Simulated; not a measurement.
Runs of the program on SrCo2As2. The structure is tetragonal, space group I4/mmm (No. 139). The conventional cell has a = 3.982 Å, b = 3.982 Å, c = 11.449 Å, α = 90.00°, β = 90.00°, γ = 90.00°. Sr (site symmetry 4/mmm) is surrounded by 8 As at 3.29 Å and 8 Co at 3.49 Å. Around As (site symmetry 4mm) lie 4 Co at 2.30 Å. Co (site symmetry -4m2) is surrounded by 4 As at 2.30 Å. The cell is a database's computed one.

| task | level | cell | points for each segment of the path | gap on the mesh (eV) | pressure (GPa) | moment (μB) | relaxed volume (Å³/atom) | largest force (eV/Å) |
| --- | --- | --- | --- | --- | --- | --- | --- | --- |
| relaxation of cell and atoms | RPBE | relaxed | - | - | 0.0 | 1.11 | (a) | - |
| band structure | RPBE | as given | 14 | none | 5.0 | 1.15 | - | 0.69 |
| band structure | LDA | as given | 14 | none | (c) | 1.02 | - | 0.02 |
| relaxation of cell and atoms | LDA | relaxed | - | none | 0.0 | 0.47 | 16.86 | 0.01 |
| band structure | revPBE | as given | 14 | none | 4.2 | (b) | - | 0.65 |

Alike in all rows: potentials or basis built-in PAW; spin collinear, ferromagnetic start; k mesh 9 × 9 × 9; cutoff (eV) 420; smearing fermi-dirac 0.05 eV.

**Question.** Fill in the values left out.

**Answer.** (a) 18.98; (b) 1.14; (c) -6.0.

Caveats: the PAW data sets come from PBE, with cores solved anew for the run's functional, which leaves a small shift of forces and pressure; the plane-wave basis is chosen anew once the cell has moved, so the energies of steps on either side of that aren't comparable (some runs).

A k mesh can miss the band edges, and the runs leave out spin-orbit coupling on As, Sr.

A gap of «none» marks a metal or a gap under the smearing width.

Wall times with 5 atoms in the input: revPBE band structure, 49 s; LDA band structure, 52 s; RPBE band structure, 52 s; RPBE cell relaxation, 1.9 min; LDA cell relaxation, 2.6 min. They ran on 2 threads of AMD EPYC 7R43 (Zen 3) or Intel Xeon 6975P-C (Granite Rapids). Launch command: `dft run input.yaml --threads 2 --pin off --max-ram 5632MiB --backend cpu --events-out ev --progress --plain --runs-dir out`. The times give a sense of scale, and aren't a controlled comparison. The hosts were shared with other jobs. The program was a development build.
